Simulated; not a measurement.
## Mechanical response of AlRh (Pm-3m)

```yaml
crystal:
  lattice:
    - [2.97786, 0.00000, 0.00000]
    - [0.00000, 2.97786, 0.00000]
    - [0.00000, 0.00000, 2.97786]
  atoms:
    - { symbol: Al, position: [0.00000, 0.00000, 0.00000] }
    - { symbol: Rh, position: [0.50000, 0.50000, 0.50000] }
```

Conventional cell: a = 2.978 Å, b = 2.978 Å, c = 2.978 Å, α = 90.00°, β = 90.00°, γ = 90.00°. Around Al (atom 1) lie 8 Rh at 2.58 Å. Rh (atom 2) is surrounded by 8 Al at 2.58 Å.

Computed, not measured; unless marked otherwise by r²SCAN, all-electron LAPW, scalar-relativistic. k mesh 16×16×16, strains of ±0.008, Fermi-Dirac smearing of 0.050 eV, basis error target 0.5 meV/atom. The cell was relaxed by PAW under this functional. The structure is one entry of a database and needn't be the stable phase.

The cell is cubic and carries a residual pressure of 0.16 GPa at this level. Each strain component that symmetry leaves independent is applied at ±0.008, the ions relax wherever a strain frees them, and the stress (tension positive, GPa) is read. Shears are engineering strains, γ = 2ε.

```
strain    size      σxx      σyy      σzz      σyz     σxz     σxy
    xx  -0.008  -3.1060  -1.3352  -1.3352   0.0000  0.0000  0.0000
    xx  +0.008   2.5103   0.9955   0.9955   0.0000  0.0000  0.0000
    yz  -0.008  -0.1795  -0.1763  -0.1763  -0.9985  0.0000  0.0000
    yz  +0.008  -0.1795  -0.1763  -0.1763   0.9985  0.0000  0.0000
```

A central difference gives one constant, for example C11 ≈ (2.5103 − (-3.1060))/(0.016) = 351.0 GPa; the program then imposes the crystal's symmetry on the whole matrix.

**Question.** What are the independent elastic constants?

**Answer.** C11 = 351.0, C12 = 145.7, C44 = 124.8 GPa.

**Question.** Do they meet the Born conditions?

**Answer.** C11 − C12 = 205.4, C11 + 2C12 = 642.3 and C44 = 124.8 GPa must all be positive, so the crystal is elastically stable; that says nothing yet of its phonons.

**Question.** What moduli does a random aggregate of grains have?

**Answer.** B = (C11 + 2C12)/3 = 214.1 GPa. G_V = (C11 − C12 + 3C44)/5 = 116.0 and G_R = 5(C11 − C12)C44/(4C44 + 3(C11 − C12)) = 114.9, so G_H = 115.4 GPa. Then E = 9BG/(3B + G) = 293.5 GPa, ν = (3B − 2G)/(6B + 2G) = 0.272 and B/G = 1.85, on the ductile side of Pugh's 1.75 (a rule of thumb).

**Question.** With the density of 8.168 g/cm³, how fast does sound travel, and what Debye temperature follows?

**Answer.** 

```tsv
direction	slow (m/s)	middle (m/s)	fast (m/s)
[100]	3909	3909	6555
[110]	3545	3909	6759
[111]	3671	3671	6825
```

The mean of v⁻³ over directions and branches gives v_m = 4181 m/s and θ_D = (ħ/k_B) v_m (6π²n)^(1/3) = 527 K, n being atoms per volume. Young's modulus spans 266 to 314 GPa over directions, and the universal anisotropy index is 0.05.

**Question.** How far do the constants move if PAW replaces LAPW in the same cell?

**Answer.** 

```json
{"constant": "C11", "LAPW (GPa)": "351.0", "PAW (GPa)": "351.2", "difference": "0.2"}
{"constant": "C12", "LAPW (GPa)": "145.7", "PAW (GPa)": "145.7", "difference": "0.0"}
{"constant": "C44", "LAPW (GPa)": "124.8", "PAW (GPa)": "124.3", "difference": "-0.5"}
```

**Question.** How do the constants change if the ions are clamped to the homogeneous strain?

**Answer.** None moves by more than 0.3 GPa: by symmetry a homogeneous strain puts no force on these sites.

Caveats: responses of metals move with mesh and smearing; the frozen-core PAW files of the compared runs were fitted under PBE, their cores solved anew for this functional.

Cost: 3 timed runs behind this (r2SCAN elastic-constant; inputs of 2 atoms) needed 81 s to 5.8 min of wall time each, on one thread of AMD EPYC 7R43 (Zen 3). Launch command: `dft run input.yaml --threads 1 --pin off --max-ram 2560MiB --backend cpu --events-out ev --progress --plain --runs-dir out`. The hosts were shared with other jobs. The program was a development build.
